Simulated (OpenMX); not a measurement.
# Bi (Im-3m) in OpenMX: notebook

Runs on Bi. Level: PBE. Tasks: single point.

Program: OpenMX 3.8.5. These are calculated values, not measurements. Logs are shortened: lines on timing, memory, paths and dates and some standing lists are left out, and cuts for length are marked.

## 1. The undisturbed crystal

Symmetry: Im-3m, No. 229, cubic system. Conventional cell: a = 3.963 Å, b = 3.963 Å, c = 3.963 Å, α = 90.00°, β = 90.00°, γ = 90.00°. Around Bi (site symmetry m-3m) lie 8 Bi at 3.43 Å.

This isn't the form of Bi at room conditions, which is rhombohedral.

## 2. Single point, PBE (cell strained at random at fixed volume)

Bi.dat

```
System.CurrrentDirectory             ./
System.Name                          Bi
DATA.PATH                            ./DFT_DATA13
level.of.stdout                      1
level.of.fileout                     0
Species.Number                       1
<Definition.of.Atomic.Species
  Bi  Bi8.0-s3p2d2f1         Bi_PBE13
Definition.of.Atomic.Species>

Atoms.Number                         1
Atoms.SpeciesAndCoordinates.Unit     FRAC
<Atoms.SpeciesAndCoordinates
    1  Bi   -0.0137770000   -0.0173050000   -0.0196660000   7.500  7.500
Atoms.SpeciesAndCoordinates>

Atoms.UnitVectors.Unit               Ang
<Atoms.UnitVectors
    -2.0510920000    1.9322640000    1.9637210000
     2.0091320000   -1.9541400000    1.9436370000
     2.0699580000    1.9730060000   -1.9855970000
Atoms.UnitVectors>

scf.XcType                           GGA-PBE
scf.SpinPolarization                 off
scf.ElectronicTemperature            580.226
scf.energycutoff                     500.0
scf.maxIter                          100
scf.EigenvalueSolver                 band
scf.Kgrid                            9 9 9
scf.Mixing.Type                      rmm-diisk
scf.Init.Mixing.Weight               0.05
scf.Min.Mixing.Weight                0.001
scf.Max.Mixing.Weight                0.3
scf.Mixing.History                   25
scf.Mixing.StartPulay                8
scf.criterion                        1.0e-8
scf.stress.tensor                    on
MD.Type                              nomd
```

Potentials or basis: OpenMX 2013 PBE set, Bi8.0-s3p2d2f1, grid cutoff 500 Ry.

Started as:

```console
> openmx Bi.dat -nt 1 > Bi.std
```

Bi.out:

```text
Required cutoff energy (Ryd) for 3D-grids = 500.0000
      Used cutoff energy (Ryd) for 3D-grids = 474.7908, 459.4773, 550.7114
  Num. of grids of a-, b-, and c-axes = 36, 36, 40

  Num.Grid1.    36
  Num.Grid2.    36
  Num.Grid3.    40

  Cell_Volume =    209.987288737111 (Bohr^3)
  GridVol     =      0.004050680724 (Bohr^3)
  Cell vectors (bohr) of the grid cell (gtv)
    gtv_a = -0.107666718260,  0.101429152711,  0.103080405778
    gtv_b =  0.105464137636, -0.102577476203,  0.102026148646
    gtv_c =  0.097791335697,  0.093211017846, -0.093805856344
    |gtv_a| =  0.180292998466
    |gtv_b| =  0.179036750303
    |gtv_c| =  0.164471814818

***********************************************************

***********************************************************
                  SCF history at MD= 1
***********************************************************

   SCF=   1  NormRD=  1.000000000000  Uele= -11.307326094848
   SCF=   2  NormRD=  0.315674521679  Uele= -11.330414710916
   SCF=   3  NormRD=  0.292505741631  Uele= -11.352379240086
   SCF=   4  NormRD=  0.177551649320  Uele= -11.462091672476
   SCF=   5  NormRD=  0.109391380661  Uele= -11.526980361546
   SCF=   6  NormRD=  0.068550348232  Uele= -11.565485254754
   SCF=   7  NormRD=  0.043774807363  Uele= -11.588403690816
   SCF=   8  NormRD=  0.028512967978  Uele= -11.602088024716
   SCF=   9  NormRD=  0.003049103565  Uele= -11.623032662576
   SCF=  10  NormRD=  0.000118011753  Uele= -11.622971861886
   SCF=  11  NormRD=  0.000002671796  Uele= -11.622982325669
   SCF=  12  NormRD=  0.000000261082  Uele= -11.622983189743
   SCF=  13  NormRD=  0.000000044442  Uele= -11.622983271403
   SCF=  14  NormRD=  0.000000007269  Uele= -11.622983257306
   SCF=  15  NormRD=  0.000000001192  Uele= -11.622983255090

***********************************************************
        Total energy (Hartree) at MD = 1
***********************************************************

  Uele.        -11.622983255090

  Ukin.         39.355660960317
  UH0.        -749.484051144798
  UH1.           0.001968204164
  Una.         -32.869771636437
  Unl.          -5.774854253495
  Uxc0.         -7.628249189991
  Uxc1.         -7.628249189991
  Ucore.       688.106788525451
  Uhub.          0.000000000000
  Ucs.           0.000000000000
  Uzs.           0.000000000000
  Uzo.           0.000000000000
  Uef.           0.000000000000
  UvdW           0.000000000000
  Utot.        -75.920757724780

  Note:
[... 19 lines left out ...]
  (see also PRB 72, 045121(2005) for the energy contributions)

  Chemical potential (Hartree)      -0.149316318036

***********************************************************
           Eigenvalues (Hartree) of SCF KS-eq.
***********************************************************

   Chemical Potential (Hatree) =  -0.14931631803605
   Number of States            =  14.99999999999999
   Eigenvalues
              Up-spin           Down-spin

   kloop=0
   k1=  -0.44444 k2=  -0.44445 k3=  -0.44444

    1   -0.98491425321566  -0.98491425321566
    2   -0.98476757786377  -0.98476757786377
    3   -0.97950822442494  -0.97950822442494
    4   -0.97786325395170  -0.97786325395170
    5   -0.97751887553918  -0.97751887553918
    6   -0.47259291603045  -0.47259291603045
    7   -0.24321822962186  -0.24321822962186
    8   -0.22816895192897  -0.22816895192897
    9   -0.17057048457354  -0.17057048457354
   10    0.02035127006083   0.02035127006083
   11    0.03523213347014   0.03523213347014
   12    0.40385075281717   0.40385075281717
   13    0.54375670170036   0.54375670170036
   14    0.56156534589450   0.56156534589450
   15    0.59510016490307   0.59510016490307
   [... 11 higher levels ...]

   kloop=1
   k1=  -0.44444 k2=  -0.44445 k3=  -0.33333

    1   -0.98410425120333  -0.98410425120333
    2   -0.98335924000005  -0.98335924000005
    3   -0.98217402811312  -0.98217402811312
    4   -0.97880593870230  -0.97880593870230
    5   -0.97739282717503  -0.97739282717503
    6   -0.49583906858623  -0.49583906858623
    7   -0.28084249879195  -0.28084249879195
    8   -0.21662492374923  -0.21662492374923
    9   -0.10403028580456  -0.10403028580456
   10    0.07553166777384   0.07553166777384
   11    0.11310174976646   0.11310174976646
   12    0.26488985100749   0.26488985100749
   13    0.40715154053452   0.40715154053452
   14    0.59743571217080   0.59743571217080
   15    0.64892155313079   0.64892155313079
   [... 11 higher levels ...]

   [... 362 further k-points ...]

   kloop=364
   k1=   0.00000 k2=  -0.00000 k3=   0.00000

    1   -0.98544749245169  -0.98544749245169
    2   -0.98489717050317  -0.98489717050317
    3   -0.98388335040917  -0.98388335040917
    4   -0.98022600867755  -0.98022600867755
    5   -0.97985226783551  -0.97985226783551
    6   -0.64498307848542  -0.64498307848542
    7    0.02488125346318   0.02488125346318
    8    0.03677129245184   0.03677129245184
    9    0.03954284204319   0.03954284204319
   10    0.18974739165629   0.18974739165629
   11    0.24645310923237   0.24645310923237
   12    0.26313645618477   0.26313645618477
   13    0.26936831865423   0.26936831865423
   14    0.29374796031576   0.29374796031576
   15    0.29911824323958   0.29911824323958
   [... 11 higher levels ...]

***********************************************************
                   Mulliken populations
***********************************************************

  Total spin moment (muB)   0.000000000

                    Up spin      Down spin     Sum           Diff
      1   Bi      7.500000000  7.500000000  15.000000000   0.000000000

 Sum of MulP: up   =     7.50000 down          =     7.50000
              total=    15.00000 ideal(neutral)=    15.00000

  Decomposed Mulliken populations

    1   Bi          Up spin      Down spin     Sum           Diff
            multiple
  s           0    0.954412822  0.954412822   1.908825644   0.000000000
   sum over m      0.954412822  0.954412822   1.908825644   0.000000000
  s           1    0.040521253  0.040521253   0.081042505   0.000000000
   sum over m      0.040521253  0.040521253   0.081042505   0.000000000
  s           2   -0.001025434 -0.001025434  -0.002050868   0.000000000
   sum over m     -0.001025434 -0.001025434  -0.002050868   0.000000000
   sum over m+mul  0.993908641  0.993908641   1.987817282   0.000000000
  px          0    0.381517084  0.381517084   0.763034167   0.000000000
  py          0    0.383369612  0.383369612   0.766739223   0.000000000
  pz          0    0.383129905  0.383129905   0.766259810   0.000000000
   sum over m      1.148016600  1.148016600   2.296033200   0.000000000
  px          1   -0.010633068 -0.010633068  -0.021266137   0.000000000
  py          1   -0.012421930 -0.012421930  -0.024843860   0.000000000
  pz          1   -0.012415720 -0.012415720  -0.024831440   0.000000000
   sum over m     -0.035470718 -0.035470718  -0.070941437   0.000000000
   sum over m+mul  1.112545882  1.112545882   2.225091763   0.000000000
  d3z^2-r^2   0    0.999161174  0.999161174   1.998322349   0.000000000
  dx^2-y^2    0    0.999287350  0.999287350   1.998574701   0.000000000
  dxy         0    0.999053414  0.999053414   1.998106828   0.000000000
  dxz         0    0.999051180  0.999051180   1.998102360   0.000000000
  dyz         0    0.999108544  0.999108544   1.998217089   0.000000000
   sum over m      4.995661663  4.995661663   9.991323327   0.000000000
  d3z^2-r^2   1    0.054867628  0.054867628   0.109735256   0.000000000
  dx^2-y^2    1    0.055046059  0.055046059   0.110092119   0.000000000
  dxy         1    0.055795317  0.055795317   0.111590634   0.000000000
  dxz         1    0.055899529  0.055899529   0.111799059   0.000000000
  dyz         1    0.052063739  0.052063739   0.104127477   0.000000000
   sum over m      0.273672273  0.273672273   0.547344546   0.000000000
   sum over m+mul  5.269333936  5.269333936  10.538667872   0.000000000
  f5z^2-3r^2  0    0.018425261  0.018425261   0.036850522   0.000000000
  f5xz^2-xr^2 0    0.020433943  0.020433943   0.040867885   0.000000000
  f5yz^2-yr^2 0    0.017801551  0.017801551   0.035603103   0.000000000
  fzx^2-zy^2  0    0.016253410  0.016253410   0.032506820   0.000000000
  fxyz        0    0.013863071  0.013863071   0.027726142   0.000000000
  fx^3-3*xy^2 0    0.020569404  0.020569404   0.041138809   0.000000000
  f3yx^2-y^3  0    0.016864901  0.016864901   0.033729802   0.000000000
   sum over m      0.124211541  0.124211541   0.248423083   0.000000000
   sum over m+mul  0.124211541  0.124211541   0.248423083   0.000000000

***********************************************************
       xyz-coordinates (Ang) and forces (Hartree/Bohr)
***********************************************************

<coordinates.forces
  1
    1    Bi     1.98078   1.91952   1.90012  -0.000034416661 -0.000034370903 -0.000019227242
coordinates.forces>

***********************************************************
       Fractional coordinates of the final structure
***********************************************************

     1     Bi     0.98622300000000   0.98269500000000   0.98033400000000
```

Wall time 62 s (1 thread of Arm Neoverse V2, shared host); peak memory 0.84 GiB.

What came out:

| Property | Result |
| --- | --- |
| Free energy | -2065.9138 eV |
| Pressure | 1.8 GPa |
| Band gap on the k mesh | none (metal or under the smearing width) |

Caveat: spin-orbit coupling is left out, which moves the levels of the heavy elements; the basis of atomic orbitals isn't converged, which shifts pressures, moduli and gaps.

## 3. Single point, PBE (cell strained at random at fixed volume)

Bi.dat, as its differences from that of step 2:

```diff
@@ -4,3 +4,3 @@
 level.of.stdout                      1
-level.of.fileout                     0
+level.of.fileout                     1
 Species.Number                       1
@@ -26,6 +26,6 @@
 scf.ElectronicTemperature            580.226
-scf.energycutoff                     500.0
+scf.energycutoff                     260.0
 scf.maxIter                          100
 scf.EigenvalueSolver                 band
-scf.Kgrid                            9 9 9
+scf.Kgrid                            5 5 5
 scf.Mixing.Type                      rmm-diisk
```

Potentials or basis: OpenMX 2013 PBE set, Bi8.0-s3p2d2f1, grid cutoff 260 Ry.

Started as:

```console
> openmx Bi.dat -nt 1 > Bi.std
```

Run time: 30 s. Hardware: 1 thread of Arm Neoverse V2, shared host; peak memory 0.48 GiB.

Results (log left out):

* Free energy: -2065.8383 eV
* Pressure: 1.8 GPa
* Band gap on the k mesh: none (metal or under the smearing width)

Levels at points of the mesh, in eV from the Fermi level:
| k point | band 3 | band 4 | band 5 | band 6 | band 7 | band 8 | band 9 | band 10 | band 11 | band 12 |
| --- | --- | --- | --- | --- | --- | --- | --- | --- | --- | --- |
| (0.00, 0.00, 0.00) | -23.00 | -22.91 | -22.89 | -13.75 | 4.48 | 4.80 | 4.87 | 8.95 | 10.50 | 10.96 |

Caveat: the k mesh is coarse (spacing up to 0.46 Å⁻¹), so the values aren't converged; the real-space grid is coarse for these elements, which adds noise of up to some 20 meV/atom to energies and shifts forces, pressures and volumes; spin-orbit coupling is left out, which moves the levels of the heavy elements; the basis of atomic orbitals isn't converged, which shifts pressures, moduli and gaps.

## 4. Single point, PBE (cell strained at random at fixed volume)

Bi.dat, as its differences from that of step 3:

```diff
@@ -4,3 +4,3 @@
 level.of.stdout                      1
-level.of.fileout                     1
+level.of.fileout                     0
 Species.Number                       1
@@ -29,3 +29,3 @@
 scf.EigenvalueSolver                 band
-scf.Kgrid                            5 5 5
+scf.Kgrid                            7 7 7
 scf.Mixing.Type                      rmm-diisk
```

Potentials or basis: OpenMX 2013 PBE set, Bi8.0-s3p2d2f1, grid cutoff 260 Ry.

Started as:

```console
> openmx Bi.dat -nt 1 > Bi.std
```

Bi.out:

```text
Required cutoff energy (Ryd) for 3D-grids = 260.0000
      Used cutoff energy (Ryd) for 3D-grids = 267.0698, 258.4560, 250.9179
  Num. of grids of a-, b-, and c-axes = 27, 27, 27

  Num.Grid1.    27
  Num.Grid2.    27
  Num.Grid3.    27

  Cell_Volume =    209.987288737111 (Bohr^3)
  GridVol     =      0.010668459520 (Bohr^3)
  Cell vectors (bohr) of the grid cell (gtv)
    gtv_a = -0.143555624347,  0.135238870281,  0.137440541038
    gtv_b =  0.140618850181, -0.136769968271,  0.136034864862
    gtv_c =  0.144876052884,  0.138090396808, -0.138971639028
    |gtv_a| =  0.240390664622
    |gtv_b| =  0.238715667071
    |gtv_c| =  0.243661947878

***********************************************************

[... 174 lines left out ...]
   sum over m      4.995691045  4.995691045   9.991382090   0.000000000
  d3z^2-r^2   1    0.054063008  0.054063008   0.108126016   0.000000000
  dx^2-y^2    1    0.055166601  0.055166601   0.110333203   0.000000000
  dxy         1    0.053476709  0.053476709   0.106953419   0.000000000
  dxz         1    0.053672210  0.053672210   0.107344420   0.000000000
  dyz         1    0.052245604  0.052245604   0.104491208   0.000000000
   sum over m      0.268624133  0.268624133   0.537248266   0.000000000
   sum over m+mul  5.264315178  5.264315178  10.528630356   0.000000000
  f5z^2-3r^2  0    0.018279847  0.018279847   0.036559693   0.000000000
  f5xz^2-xr^2 0    0.019891860  0.019891860   0.039783720   0.000000000
  f5yz^2-yr^2 0    0.017488339  0.017488339   0.034976678   0.000000000
  fzx^2-zy^2  0    0.015733136  0.015733136   0.031466272   0.000000000
  fxyz        0    0.015416119  0.015416119   0.030832237   0.000000000
  fx^3-3*xy^2 0    0.020365025  0.020365025   0.040730051   0.000000000
  f3yx^2-y^3  0    0.016491657  0.016491657   0.032983315   0.000000000
   sum over m      0.123665983  0.123665983   0.247331965   0.000000000
   sum over m+mul  0.123665983  0.123665983   0.247331965   0.000000000

***********************************************************
       xyz-coordinates (Ang) and forces (Hartree/Bohr)
***********************************************************

<coordinates.forces
  1
    1    Bi     1.98078   1.91952   1.90012  -0.000099711789  0.000078055910  0.000042927236
coordinates.forces>

***********************************************************
       Fractional coordinates of the final structure
***********************************************************

     1     Bi     0.98622300000000   0.98269500000000   0.98033400000000
```

Bi.std:

```text
*******************************************************
 Welcome to OpenMX   Ver. 3.8.5
 Copyright (C), 2002-2014, T. Ozaki
 OpenMX comes with ABSOLUTELY NO WARRANTY.
 This is free software, and you are welcome to
 redistribute it under the constitution of the GNU-GPL.
*******************************************************
[... 206 lines left out ...]
  Uzs   =       0.000000000000
  Uzo   =       0.000000000000
  Uef   =       0.000000000000
  UvdW  =       0.000000000000
  Utot  =     -75.919481437716

*******************************************************
             MD or geometry opt. at MD = 1
*******************************************************

outputting data on grids to files...

The calculation was normally finished.
```

Wall time 34 s (1 thread of Arm Neoverse V2, shared host); peak memory 0.48 GiB.

Results:

```yaml
Free_energy: -2065.8792 eV
Pressure: 3.0 GPa
Band_gap_on_the_k_mesh: none (metal or under the smearing width)
```

Caveat: the real-space grid is coarse for these elements, which adds noise of up to some 20 meV/atom to energies and shifts forces, pressures and volumes; spin-orbit coupling is left out, which moves the levels of the heavy elements; the basis of atomic orbitals isn't converged, which shifts pressures, moduli and gaps.

## 5. Single point, PBE (cell strained at random at fixed volume)

Bi.dat, as its differences from that of step 4:

```diff
@@ -29,3 +29,3 @@
 scf.EigenvalueSolver                 band
-scf.Kgrid                            7 7 7
+scf.Kgrid                            13 13 13
 scf.Mixing.Type                      rmm-diisk
```

Started as:

```console
> openmx Bi.dat -nt 1 > Bi.std
```

Wall time 55 s (1 thread of Arm Neoverse V2, shared host); peak memory 0.48 GiB.

Results (log left out):

- Free energy: -2065.9149 eV
- Pressure: 2.2 GPa
- Band gap on the k mesh: none (metal or under the smearing width)

Caveat: the real-space grid is coarse for these elements, which adds noise of up to some 20 meV/atom to energies and shifts forces, pressures and volumes; spin-orbit coupling is left out, which moves the levels of the heavy elements; the basis of atomic orbitals isn't converged, which shifts pressures, moduli and gaps.

## 6. The reference run

An earlier run on the cell as given: functional PBE; potentials or basis OpenMX 2013 PBE set, Bi8.0-s3p2d2f1, grid cutoff 260 Ry; k mesh 9 × 9 × 9; occupations fermi-dirac, width 0.05 eV; no spin polarisation.

- Pressure: 1.9 GPa
- Band gap on the k mesh: none (metal or under the smearing width)

## 7. Overview

| potentials or basis | cell | k mesh | mesh quality | gap on the mesh (eV) | pressure (GPa) |
| --- | --- | --- | --- | --- | --- |
| OpenMX 2013 PBE set, Bi8.0-s3p2d2f1, grid cutoff 500 Ry | cell strained at random at fixed volume | 9 × 9 × 9 | not flagged | none | 1.8 |
| OpenMX 2013 PBE set, Bi8.0-s3p2d2f1, grid cutoff 260 Ry | cell strained at random at fixed volume | 5 × 5 × 5 | coarse | none | 1.8 |
| OpenMX 2013 PBE set, Bi8.0-s3p2d2f1, grid cutoff 260 Ry | cell strained at random at fixed volume | 7 × 7 × 7 | not flagged | none | 3.0 |
| OpenMX 2013 PBE set, Bi8.0-s3p2d2f1, grid cutoff 260 Ry | cell strained at random at fixed volume | 13 × 13 × 13 | not flagged | none | 2.2 |
| OpenMX 2013 PBE set, Bi8.0-s3p2d2f1, grid cutoff 260 Ry | as given | 9 × 9 × 9 | not flagged | none | 1.9 |

Alike in all rows: task single point; level PBE; no spin polarisation; smearing fermi-dirac 0.05 eV.

Caveats: some runs use coarse meshes; spin-orbit coupling is left out, which moves the levels of the heavy elements; the basis of atomic orbitals isn't converged, which shifts pressures, moduli and gaps; the real-space grid is coarse for these elements, which adds noise of up to some 20 meV/atom to energies and shifts forces, pressures and volumes (some runs).

Total energies depend on the potentials used, so only differences within one code and one set of settings carry meaning.
